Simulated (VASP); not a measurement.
The system is TaSe2.

```
CELL_PARAMETERS angstrom
3.50985 0.00000 0.00000
-1.75492 3.03962 0.00000
0.00000 0.00000 6.59960
ATOMIC_POSITIONS crystal
Ta 0.00000 0.00000 0.00000
Se 0.33333 0.66667 0.24661
Se 0.66667 0.33333 0.75339
```

The cell is a database's computed one.

```yaml
Program: VASP 6.6.1
Task: relaxation of cell and atoms
Functional: PBE
Dispersion: D4
Potentials_or_basis: VASP PAW PBE potentials, release 64 (Ta_pv, Se)
Cutoff: 600 eV
k_mesh: 9 × 9 × 4
Occupations: fermi-dirac, width 0.05 eV
Spin: no spin polarisation
```

At the start: pressure -0.8 GPa; volume 23.47 Å³/atom.

Problem. Where does the relaxation end?

Solution. Over 13 steps the energy falls by 19.5 meV/atom and the volume is 21.44 Å³/atom (-8.6 %); space group P-3m1 (No. 164, to 0.05 Å).

The path:
```tsv
step	energy change (eV)	largest force (eV/Å)	pressure (GPa)	volume (Å³)
1	0.0000	0.3395	-0.81	70.41
2	-0.0194	0.2660	-0.30	69.20
3	-0.0262	0.1955	0.22	68.02
4	-0.0308	0.0003	-0.90	68.08
5	-0.0310	0.0580	-1.23	68.09
6	-0.0330	0.0577	-1.20	67.92
7	-0.0389	0.0565	-1.12	67.41
8	-0.0487	0.0551	-0.90	66.37
9	-0.0581	0.0582	-0.21	64.30
10	-0.0583	0.0118	0.16	64.27
11	-0.0583	0.0037	0.07	64.27
12	-0.0583	0.0050	0.07	64.27
13	-0.0584	0.0026	0.03	64.32
```

Final structure:
```
Ta Se
1.0
     3.44601    0.00000    0.00000
    -1.72300    2.98433    0.00000
     0.00000    0.00000    6.25421
Ta Se
1 2
Direct
  0.00000 0.00000 0.00000
  0.33333 0.66667 0.26763
  0.66667 0.33333 0.73237
```

The PBE+D4 cell relaxation behind this (3 atoms in its input) took 6 min of wall time on one MPI rank of Intel Xeon Platinum 8375C (Ice Lake). Command: `mpirun -np 1 vasp_std > vasp.out`. The host was shared with other jobs.
